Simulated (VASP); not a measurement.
# Cd (Fm-3m) in VASP: notebook

Runs on Cd. Level: PBE+D3(BJ). Tasks: single point, relaxation of cell and atoms.

Program: VASP 6.6.1. These are calculated values, not measurements. Logs are shortened: lines on timing, memory, paths and dates and some standing lists are left out, and cuts for length are marked.

## Step 1: The cell of the first run

The structure is cubic, space group Fm-3m (No. 225). Conventional cell: a = 4.406 Å, b = 4.406 Å, c = 4.406 Å, α = 90.00°, β = 90.00°, γ = 90.00°. Cd (site symmetry m-3m) is surrounded by 12 Cd at 3.12 Å.

This isn't the form of Cd at room conditions, which is hcp.

## Step 2: Single point, PBE+D3(BJ) (Hg -> Cd on all its sites, cell and atoms relaxed)

Contents of INCAR:

```
SYSTEM = Cd
PREC = Accurate ; ENCUT = 520
EDIFF = 1E-7 ; ISMEAR = 0
SIGMA = 0.1 ; LREAL = .FALSE.
LASPH = .TRUE. ; NELM = 100
ALGO = Fast ; ISIF = 2
LWAVE = .FALSE. ; LCHARG = .FALSE.
GGA = PE ; IVDW = 12
NBANDS = 12
```

Contents of KPOINTS:

```
Automatic mesh
0
G
  14 14 14
  0 0 0
```

Contents of POSCAR:

```
Cd
1.0
    0.0000000000      2.2030874385      2.2030874385
    2.2030874385      0.0000000000      2.2030874385
    2.2030874385      2.2030874385      0.0000000000
Cd
1
Direct
    0.0000000000      0.0000000000      0.0000000000
```

Potentials or basis: VASP PAW PBE potentials, release 64 (Cd).

The run is started by

```console
> cat potpaw_PBE.64/Cd/POTCAR > POTCAR
> mpirun -np 1 vasp_std > vasp.out
```

OUTCAR:

```text
SYSTEM = Cd
   PREC = Accurate
   ENCUT = 520
   EDIFF = 1E-7
   ISMEAR = 0
   LREAL = .FALSE.
   LASPH = .TRUE.
   NELM = 100
   ISIF = 2
   GGA = PE
   IVDW = 12
 IVDW          = 12

 ion  position               nearest neighbor table
   1  0.000  0.000  0.000-

  LATTYP: Found a face centered cubic cell.
 ALAT       =     4.4061748770

  Lattice vectors:

 A1 = (   0.0000000000,   2.2030874385,   2.2030874385)
 A2 = (   2.2030874385,   0.0000000000,   2.2030874385)
 A3 = (   2.2030874385,   2.2030874385,   0.0000000000)

Analysis of symmetry for initial positions (statically):
=====================================================================
 Subroutine PRICEL returns:
 Original cell was already a primitive cell.

 Routine SETGRP: Setting up the symmetry group for a
 face centered cubic supercell.

 Subroutine GETGRP returns: Found 48 space group operations
 (whereof 48 operations were pure point group operations)
 out of a pool of 48 trial point group operations.

The static configuration has the point symmetry O_h .

Analysis of symmetry for dynamics (positions and initial velocities):
=====================================================================
 Subroutine PRICEL returns:
 Original cell was already a primitive cell.

 Routine SETGRP: Setting up the symmetry group for a
 face centered cubic supercell.

 Subroutine GETGRP returns: Found 48 space group operations
 (whereof 48 operations were pure point group operations)
 out of a pool of 48 trial point group operations.

The dynamic configuration has the point symmetry O_h .

 Subroutine INISYM returns: Found 48 space group operations
 (whereof 48 operations are pure point group operations),
 and found     1 'primitive' translations

----------------------------------------------------------------------------------------

                                     Primitive cell

  volume of cell :      21.3858

  direct lattice vectors                    reciprocal lattice vectors
     0.000000000  2.203087438  2.203087438    -0.226954224  0.226954224  0.226954224
     2.203087438  0.000000000  2.203087438     0.226954224 -0.226954224  0.226954224
     2.203087438  2.203087438  0.000000000     0.226954224  0.226954224 -0.226954224

  length of vectors
     3.115636135  3.115636135  3.115636135     0.393096247  0.393096247  0.393096247

  position of ions in fractional coordinates (direct lattice)
     0.000000000  0.000000000  0.000000000

  ion indices of the primitive-cell ions
   primitive index   ion index
                 1           1

----------------------------------------------------------------------------------------

 KPOINTS: Automatic mesh

Automatic generation of k-mesh.
 Grid dimensions read from file:
 generate k-points for:   14   14   14

 Generating k-lattice:

  Cartesian coordinates                     Fractional coordinates (reciprocal lattice)
    -0.016211016  0.016211016  0.016211016     0.071428571  0.000000000  0.000000000
     0.016211016 -0.016211016  0.016211016     0.000000000  0.071428571  0.000000000
     0.016211016  0.016211016 -0.016211016     0.000000000  0.000000000  0.071428571

  Length of vectors
     0.028078303  0.028078303  0.028078303

  Shift w.r.t. Gamma in fractional coordinates (k-lattice)
     0.000000000  0.000000000  0.000000000

 Subroutine IBZKPT returns following result:
 ===========================================

 Found    104 irreducible k-points:

 Following reciprocal coordinates:
            Coordinates               Weight
  0.000000  0.000000  0.000000      1.000000
  0.071429  0.000000  0.000000      8.000000
  0.142857  0.000000  0.000000      8.000000
  0.214286  0.000000  0.000000      8.000000
  0.285714  0.000000  0.000000      8.000000
  0.357143  0.000000  0.000000      8.000000
[... 16 lines left out ...]
  0.214286  0.142857  0.000000     24.000000
  0.285714  0.142857  0.000000     24.000000
 [... further k-points ...]
   k-points           NKPTS =    104   k-points in BZ     NKDIM =    104   number of bands    NBANDS=     12
   number of dos      NEDOS =    301   number of ions     NIONS =      1
   total plane-waves  NPLWV =  13824
   dimension x,y,z NGX =    24 NGY =   24 NGZ =   24
   dimension x,y,z NGXF=    48 NGYF=   48 NGZF=   48
   ions per type =               1
   NGX,Y,Z   is equivalent  to a cutoff of  12.81, 12.81, 12.81 a.u.
   NGXF,Y,Z  is equivalent  to a cutoff of  25.61, 25.61, 25.61 a.u.
 SYSTEM =  Cd
   PREC   = accura    normal or accurate (medium, high low for compatibility)
   ISTART =      0    job   : 0-new  1-cont  2-samecut
   ICHARG =      2    charge: 1-file 2-atom 10-const
   ISPIN  =      1    spin polarized calculation?
   LNONCOLLINEAR =      F non collinear calculations
   LSORBIT =      F    spin-orbit coupling
   LASPH  =      T    aspherical Exc in radial PAW
   ENCUT  =  520.0 eV  38.22 Ry    6.18 a.u.   5.79  5.79  5.79*2*pi/ulx,y,z
   NELM   =    100;   NELMIN=  2; NELMDL= -5     # of ELM steps
   EDIFF  = 0.1E-06   stopping-criterion for ELM
   LREAL  =      F    real-space projection
   EDIFFG = 0.1E-05   stopping-criterion for IOM
   NSW    =      0    number of steps for IOM
   IBRION =     -1    ionic relax: 0-MD 1-quasi-New 2-CG
   NFREE  =      0    steps in history (QN), initial steepest desc. (CG)
   ISIF   =      2    stress and relaxation
   ISYM   =      2    0-nonsym 1-usesym 2-fastsym
   POTIM  = 0.5000    time-step for ionic-motion
   TEBEG  =    0.0;   TEEND  =   0.0 temperature during run
   PSTRESS=    0.0 pullay stress
   NELECT =      12.0000    total number of electrons
   NUPDOWN=      -1.0000    fix difference up-down
   EMIN   =  10.00;   EMAX   =-10.00  energy-range for DOS
   EFERMI =   0.00;   METHOD = LEGACY
   ISMEAR =     0;   SIGMA  =   0.10  broadening in eV -4-tet -1-fermi 0-gaus
   EFERMI_NEDOS =   21; number of points for ismear=-14 and -15
   IALGO  =     68    algorithm
   IMIX   =      4    mixing-type and parameters
     AMIX     =   0.40;   BMIX     =  1.00
     AMIX_MAG =   1.60;   BMIX_MAG =  1.00
  volume/ion in A,a.u.               =      21.39       144.32
  Fermi-wavevector in a.u.,A,eV,Ry     =   1.350289  2.551677 24.807249  1.823281
  Thomas-Fermi vector in A             =   2.477806
   LORBIT       =      0    0 simple, 1 ext, 2 COOP (PROOUT), +10 PAW based schemes
   GGA     = PE    functional components
   LHFCALC =     F    Hartree Fock is set to
   AEXX    =    0.0000 exact exchange contribution
   IVDW    =    12    specifies the selected vdW correction
   LEPSILON=     F    determine dielectric tensor
   LRPA    =     F    only Hartree local field effects (RPA)
 non-spin polarized calculation
 RMM-DIIS sequential band-by-band and
 Gauss-broadening in eV      SIGMA  =   0.10
  energy-cutoff  :      520.00
  volume of cell :       21.39
 maximum number of plane-waves:       588
   NGX = 11   NGY = 11   NGZ = 11

 number of electron      12.0000007 magnetization

 Free energy of the ion-electron system (eV)
  ---------------------------------------------------
  ext. energy  EPLUGINS =         0.00000000
  ---------------------------------------------------
  free energy    TOTEN  =        -0.73157473 eV

  energy without entropy =       -0.73099506  energy(sigma->0) =       -0.73128489

 E-fermi :   2.9753     XC(G=0): -11.0954

 val. band max:        2.7572728867   @ k =  -0.3571   0.3571   0.1429
 cond. band min:       3.0158690605   @ k =   0.5000   0.1429   0.0000
 fundamental gap:      0.2585961739
 Fermi energy:         2.9752585793

 k-point     1 :       0.0000    0.0000    0.0000
  band No.  band energies     occupation
      1      -6.2063      2.00000
      2      -6.2063      2.00000
      3      -6.2063      2.00000
      4      -5.9538      2.00000
      5      -5.7322      2.00000
      6      -5.7322      2.00000
      7      16.9575      0.00000
      8      18.1469      0.00000
      9      18.1469      0.00000
     10      18.1469      0.00000
     11      21.5498      0.00000
     12      21.5498      0.00000

 k-point     2 :       0.0714    0.0000    0.0000
  band No.  band energies     occupation
      1      -6.2246      2.00000
      2      -6.1841      2.00000
      3      -6.1841      2.00000
      4      -5.8146      2.00000
      5      -5.7376      2.00000
      6      -5.7376      2.00000
      7      16.0918      0.00000
      8      17.2998      0.00000
      9      17.9377      0.00000
     10      17.9377      0.00000
     11      21.9073      0.00000
     12      21.9707      0.00000

 k-point     3 :       0.1429    0.0000    0.0000
  band No.  band energies     occupation
      1      -6.2960      2.00000
      2      -6.1334      2.00000
      3      -6.1334      2.00000
      4      -5.7398      2.00000
      5      -5.7398      2.00000
      6      -5.3752      2.00000
      7      13.4401      0.00000
      8      17.2119      0.00000
      9      17.4786      0.00000
     10      17.4786      0.00000
     11      21.6663      0.00000
     12      22.5943      0.00000

 k-point     4 :       0.2143    0.0000    0.0000
  band No.  band energies     occupation
      1      -6.4055      2.00000
      2      -6.1006      2.00000
      3      -6.1006      2.00000
      4      -5.6988      2.00000
      5      -5.6988      2.00000
      6      -4.6375      2.00000
      7      10.6790      0.00000
      8      16.9697      0.00000
      9      16.9697      0.00000
     10      17.0728      0.00000
     11      21.3522      0.00000
     12      21.9240      0.00000

 k-point     5 :       0.2857    0.0000    0.0000
  band No.  band energies     occupation
      1      -6.5261      2.00000
      2      -6.1164      2.00000
      3      -6.1164      2.00000
      4      -5.5960      2.00000
      5      -5.5960      2.00000
      6      -3.6124      2.00000
      7       8.0286      0.00000
      8      16.4931      0.00000
      9      16.4931      0.00000
     10      16.7693      0.00000
     11      20.9200      0.00000
     12      20.9200      0.00000
[... 228 lines left out ...]
      1      -6.2434      2.00000
      2      -6.1609      2.00000
      3      -6.1546      2.00000
      4      -5.7721      2.00000
      5      -5.7506      2.00000
      6      -5.5428      2.00000
      7      15.2990      0.00000
      8      15.4554      0.00000
      9      17.8518      0.00000
     10      18.6364      0.00000
     11      21.2297      0.00000
     12      21.6838      0.00000

 k-point    22 :       0.1429    0.1429    0.0000
  band No.  band energies     occupation
      1      -6.3369      2.00000
      2      -6.0489      2.00000
      3      -6.0489      2.00000
      4      -5.9484      2.00000
      5      -5.6648      2.00000
      6      -5.1627      2.00000
      7      15.2700      0.00000
      8      15.2700      0.00000
      9      15.9412      0.00000
     10      16.4540      0.00000
     11      19.2192      0.00000
     12      23.9346      0.00000

 k-point    23 :       0.2143    0.1429    0.0000
  band No.  band energies     occupation
      1      -6.3925      2.00000
      2      -6.0233      2.00000
      3      -5.9987      2.00000
      4      -5.9797      2.00000
      5      -5.6219      2.00000
      6      -4.6251      2.00000
      7      12.8588      0.00000
      8      14.4641      0.00000
      9      15.7936      0.00000
     10      17.3202      0.00000
     11      17.5098      0.00000
     12      23.8075      0.00000

 k-point    24 :       0.2857    0.1429    0.0000
  band No.  band energies     occupation
      1      -6.4523      2.00000
      2      -6.0847      2.00000
      3      -5.9547      2.00000
      4      -5.9516      2.00000
      5      -5.5383      2.00000
      6      -3.7839      2.00000
      7      10.1560      0.00000
      8      13.8897      0.00000
      9      15.5313      0.00000
     10      15.8906      0.00000
     11      19.0455      0.00000
     12      23.3397      0.00000

 [... further k-points ...]

------------------------ aborting loop because EDIFF is reached ----------------------------------------

 Edisp (eV)   -0.44720

 E8    (eV) :    -0.1983

  FORCE on cell =-STRESS in cart. coord.  units (eV):
  Direction    XX          YY          ZZ          XY          YZ          ZX
  --------------------------------------------------------------------------------------
  -------------------------------------------------------------------------------------
  Total       0.03558     0.03558     0.03558     0.00000    -0.00000     0.00000
  in kB       2.66530     2.66530     2.66530     0.00000    -0.00000     0.00000
  external pressure =        2.67 kB  Pullay stress =        0.00 kB

 VOLUME and BASIS-vectors are now :
 -----------------------------------------------------------------------------
  energy-cutoff  :      520.00
  volume of cell :       21.39
      direct lattice vectors                 reciprocal lattice vectors
     0.000000000  2.203087438  2.203087438    -0.226954224  0.226954224  0.226954224
     2.203087438  0.000000000  2.203087438     0.226954224 -0.226954224  0.226954224
     2.203087438  2.203087438  0.000000000     0.226954224  0.226954224 -0.226954224

 POSITION                                       TOTAL-FORCE (eV/Angst)
 -----------------------------------------------------------------------------------
      0.00000      0.00000      0.00000        -0.000000     -0.000000     -0.000000
 -----------------------------------------------------------------------------------
    total drift:                                0.000000     -0.000000     -0.000000

  FREE ENERGIE OF THE ION-ELECTRON SYSTEM (eV)
  ---------------------------------------------------
  free  energy   TOTEN  =        -1.1787779864 eV

  energy  without entropy=       -1.1781983159  energy(sigma->0) =       -1.17848815
```

It took 7 s on 1 thread of Intel Xeon 6975P-C (Granite Rapids), shared host; peak memory 0.15 GiB.

What came out:

```
Free energy                : -1.1788 eV
Pressure                   : 0.3 GPa
Band gap on the k mesh     : none (metal or under the smearing width)
Dispersion energy per atom : -0.447 eV
```

Caveat: pairwise dispersion overbinds metals, which lowers pressure and volume.

(Part 1 of 2 ends here.)
